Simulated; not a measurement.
Levels of theory for SnPbS2 (Pmc2_1)

All numbers come from an electronic-structure code. No magnetic order and no zero-point or thermal motion.

The cell is SnPbS2 (Pmc2_1) from a database structure; cell and atoms were relaxed with r2SCAN+rVV10. It is orthorhombic, Pmc2_1 (No. 26); conventional cell a = 4.056 Å, b = 4.341 Å, c = 11.473 Å, 25.25 Å³ an atom. Around Sn lie 3 S at 2.56–2.65 Å; around Pb lie 6 S at 2.80–3.36 Å; around S lie 2 Sn at 2.65 Å and 2 Pb at 2.81–3.36 Å; around S lie 1 Sn at 2.56 Å and 4 Pb at 2.80–3.22 Å.

```xyz
8
Lattice="4.0559 0.0000 0.0000 0.0000 4.3415 0.0000 0.0000 0.0000 11.4732" Properties=species:S:1:pos:R:3 pbc="T T T"
Sn    2.0280    1.6368    4.2943
Sn    2.0280    2.7047   10.0309
Pb    0.0000    0.5930    7.0527
Pb    0.0000    3.7485    1.3161
S     0.0000    1.0140    9.8354
S     0.0000    3.3275    4.0988
S     2.0280    1.2819    1.7639
S     2.0280    3.0596    7.5005
```

Band edges at fixed r2SCAN+rVV10 geometry:
```
  level  k mesh  gap (eV)      kind           edges  least direct gap (eV)        rough cost
    PBE   6×6×2      0.77  indirect  Y → Γ–X (0.70)                   1.07  110 core-seconds
PBE+SOC   6×6×2      0.44  indirect  Y → Γ–X (0.67)                   0.70    6 core-minutes
 r2SCAN   6×6×2      1.02  indirect  Y → Γ–X (0.70)                   1.40   80 core-seconds
  HSE06   4×4×2      1.18  indirect  Y → Γ–X (0.70)                   1.58   13 core-minutes
   PBE0   4×4×2      1.72  indirect  Y → Γ–X (0.70)                   2.10   14 core-minutes
```
PBE, PBE+SOC: smearing of 0.02 eV; the others have fixed occupations.
Wave cutoffs: 420 eV, 500 eV (r2SCAN).
Points off the special ones are mesh points or PBE's searched band edges, reused at the other levels.
Costs come from shared machines and give only the order; PBE's includes the band path. The runs had 4 threads of Arm Neoverse V1 (shared host).

The HSE06 gap is indirect, 1.18 eV (Y to Γ–X (0.70 of the way from Γ)), below the direct gap of 1.58 eV at Γ–X (0.67 of the way from Γ). Spin-orbit coupling changes the PBE gap by -0.332 eV, to 0.44 eV.

r2SCAN covers 60 % of the step from PBE to HSE06, while HSE06 needs about 10 times r2SCAN's rough cost (on a coarser mesh). For gaps to 0.1 eV, spin-orbit coupling (up to 0.372 eV on PBE's least or direct gap) has to be included. All these functionals give a gap of the same kind, indirect.

Only the levels marked +SOC include spin-orbit coupling.
